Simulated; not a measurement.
**SiC with vanadium replacing C: Gradients around a point defect**

Defect: vanadium replacing C, cell charge -1, 48 atoms; a supercell of SiC (wurtzite type, P6_3mc) built from a COD entry, with the ions relaxed around the defect (PBE).

```yaml
crystal:
  lattice:
    - [6.15200, 0.00000, 0.00000]
    - [-4.61400, 7.99168, 0.00000]
    - [0.00000, 0.00000, 10.09600]
  atoms:
    - { symbol: Si, position: [0.10419, 0.20322, 0.97124] }
    - { symbol: Si, position: [0.17303, 0.22318, 0.50176] }
    - { symbol: Si, position: [0.15971, 0.55202, 0.00791] }
    - { symbol: Si, position: [0.16624, 0.55916, 0.50820] }
    - { symbol: Si, position: [0.15747, 0.88578, 0.00669] }
    - { symbol: Si, position: [0.16839, 0.88675, 0.50793] }
    - { symbol: Si, position: [0.65217, 0.22124, 0.00371] }
    - { symbol: Si, position: [0.67505, 0.22220, 0.50072] }
    - { symbol: Si, position: [0.65962, 0.55050, 0.00414] }
    - { symbol: Si, position: [0.66911, 0.55827, 0.50626] }
    - { symbol: Si, position: [0.65282, 0.88249, 0.00485] }
    - { symbol: Si, position: [0.67224, 0.89167, 0.49873] }
    - { symbol: Si, position: [0.33706, 0.09292, 0.26792] }
    - { symbol: Si, position: [0.33047, 0.11108, 0.75281] }
    - { symbol: Si, position: [0.32216, 0.45876, 0.27031] }
    - { symbol: Si, position: [0.33117, 0.44383, 0.75347] }
    - { symbol: Si, position: [0.33980, 0.78204, 0.25441] }
    - { symbol: Si, position: [0.33014, 0.77634, 0.75639] }
    - { symbol: Si, position: [0.90231, 0.13378, 0.23650] }
    - { symbol: Si, position: [0.81752, 0.10571, 0.74346] }
    - { symbol: Si, position: [0.82774, 0.44375, 0.25530] }
    - { symbol: Si, position: [0.83183, 0.44390, 0.75492] }
    - { symbol: Si, position: [0.82984, 0.77448, 0.25267] }
    - { symbol: Si, position: [0.82933, 0.77687, 0.75503] }
    - { symbol: V, position: [0.34621, 0.28302, 0.13864] }
    - { symbol: C, position: [0.16106, 0.22067, 0.69157] }
    - { symbol: C, position: [0.16223, 0.56403, 0.19480] }
    - { symbol: C, position: [0.16334, 0.55570, 0.69445] }
    - { symbol: C, position: [0.16227, 0.87945, 0.19318] }
    - { symbol: C, position: [0.16295, 0.88665, 0.69515] }
    - { symbol: C, position: [0.67419, 0.22172, 0.19048] }
    - { symbol: C, position: [0.66390, 0.22439, 0.68789] }
    - { symbol: C, position: [0.65850, 0.55282, 0.19176] }
    - { symbol: C, position: [0.66629, 0.55515, 0.69332] }
    - { symbol: C, position: [0.67634, 0.89438, 0.19077] }
    - { symbol: C, position: [0.66104, 0.88452, 0.68675] }
    - { symbol: C, position: [0.33985, 0.10622, 0.45148] }
    - { symbol: C, position: [0.31339, 0.10752, 0.94215] }
    - { symbol: C, position: [0.33578, 0.45157, 0.45343] }
    - { symbol: C, position: [0.32128, 0.43945, 0.94195] }
    - { symbol: C, position: [0.33636, 0.77913, 0.44239] }
    - { symbol: C, position: [0.32160, 0.77238, 0.94335] }
    - { symbol: C, position: [0.84659, 0.11468, 0.43605] }
    - { symbol: C, position: [0.78102, 0.09430, 0.92539] }
    - { symbol: C, position: [0.83300, 0.44579, 0.44263] }
    - { symbol: C, position: [0.83064, 0.44264, 0.94095] }
    - { symbol: C, position: [0.83751, 0.77839, 0.44133] }
    - { symbol: C, position: [0.82300, 0.77421, 0.94165] }
```

Atoms are numbered from 1 in the order listed; like atoms form one site, named after its first atom.

The defect sits at fractional position (0.3462, 0.2830, 0.1386).

Method: Kohn–Sham DFT, PBE, plane waves and PAW, scalar-relativistic, collinear spin, 420 eV cutoff, Γ-centred 4×3×2 k-points, Fermi–Dirac smearing 0.01 eV, cell charge -1. Start moments as typed (μB): 2 on each V, none on the rest.

C_Q = eQV_zz/h, which is 24.18 MHz for Q = 1 b and V_zz = 10²¹ V/m²; η = (V_xx − V_yy)/V_zz.

Moments used: Q(51V) = -52.00 mb. A dash for C_Q marks nuclei without such a moment.

The last gradient column comes from a run on the pure host: its own cell of 4 atoms at the same lattice, PBE, 12×12×7 k-points, ions relaxed with PBE. Small differences can come from the two k-meshes. Its pressure is 3 GPa.

**Question.** What gradients do the nuclei at and around the defect feel?

**Answer.** The start moments die out, and the cell ends without spin.

| site | atoms alike | distance (Å) | to the next image (Å) | V_zz (10²¹ V/m²) | η | C_Q (MHz) | V_zz (η) in the pure host |
| --- | --- | --- | --- | --- | --- | --- | --- |
| V | 1 | 0.00 | 6.15 | -3.05 | 0.94 | 3.83 | C 0.20 (0.00) |
| Si1 | 1 | 2.13 | 5.35 | -6.69 | 0.32 | – | 0.34 (0.00) |
| Si15 | 1 | 2.16 | 5.54 | 6.18 | 0.82 | – | 0.34 (0.00) |
| Si13 | 1 | 2.16 | 5.70 | -5.45 | 0.90 | – | 0.34 (0.00) |
| C33 | 1 | 2.32 | 5.91 | -0.63 | 0.65 | – | 0.20 (0.00) |
| C31 | 1 | 2.41 | 3.92 | 1.10 | 0.42 | – | 0.20 (0.00) |
| C38 | 1 | 2.50 | 6.05 | 0.65 | 0.56 | – | 0.20 (0.00) |
| C40 | 1 | 2.50 | 5.78 | -0.67 | 0.67 | – | 0.20 (0.00) |
| Si19 | 1 | 2.56 | 4.39 | -3.12 | 0.35 | – | 0.34 (0.00) |
| Si7 | 1 | 2.61 | 4.24 | 0.92 | 0.89 | – | 0.34 (0.00) |
| Si9 | 1 | 2.63 | 6.02 | 1.23 | 0.70 | – | 0.34 (0.00) |
| Si21 | 1 | 2.82 | 4.30 | -0.51 | 0.05 | – | 0.34 (0.00) |
| Si18 | 1 | 6.01 | 6.03 | 0.39 | 0.11 | – | 0.34 (0.00) |
| C36 | 1 | 6.05 | 6.68 | -0.54 | 0.72 | – | 0.20 (0.00) |

The nearest sites are listed, then the nearest (where missing) and the farthest of each element: 14 of 48 sites, with |V_zz| up to 1.90 on the others.

Against the pure host, among the host's own atoms, the gradient tensor moves most on Si1 at 2.13 Å, by 6.74 along its most changed direction (V_zz from 0.34 to -6.69, now along another axis); on C36, the farthest listed (6.05 Å), it moves by 0.60. On Si1, Si15, Si13, C33, C31, C40, Si19, Si7, Si9, Si21, Si18 and C36 the largest value lies along another axis than in the host, so the two V_zz can't be compared directly.

The impurity has 3 Si at 2.13–2.16 Å, 4 C at 2.32–2.50 Å. It stands 1.1 Å off the host's site.

The defect repeats with the cell of 48 atoms, so it feels its images. Si18 and C36 lie about as near to a second image as to the first, so V_zz and η there (zeros too) aren't those beside a lone defect. The centre was started off its lattice site, so that it could distort. A uniform background compensates the cell's charge. With a gap of 0.3 eV on this mesh, small gradients can still move by 0.1 × 10²¹ V/m² or more as the k-mesh gets denser. The cell keeps the host's lattice, and with the defect in it the PBE pressure is 5 GPa (in a charged cell this depends on the convention for the mean potential).  Where η is near 1 the sign of V_zz means little.

Cost: of two timed runs behind this (inputs of 4 to 48 atoms), the shorter took 25 s of wall time and the longer 16 min, on 1 to 4 threads of Arm Neoverse N1 or Arm Neoverse V2. Launch command of the longer: `dft run input.yaml --threads 4 --pin off --max-ram 10240MiB --backend cpu --events-out ev --progress --plain --runs-dir out`. The machines were shared, and the program was a development build.
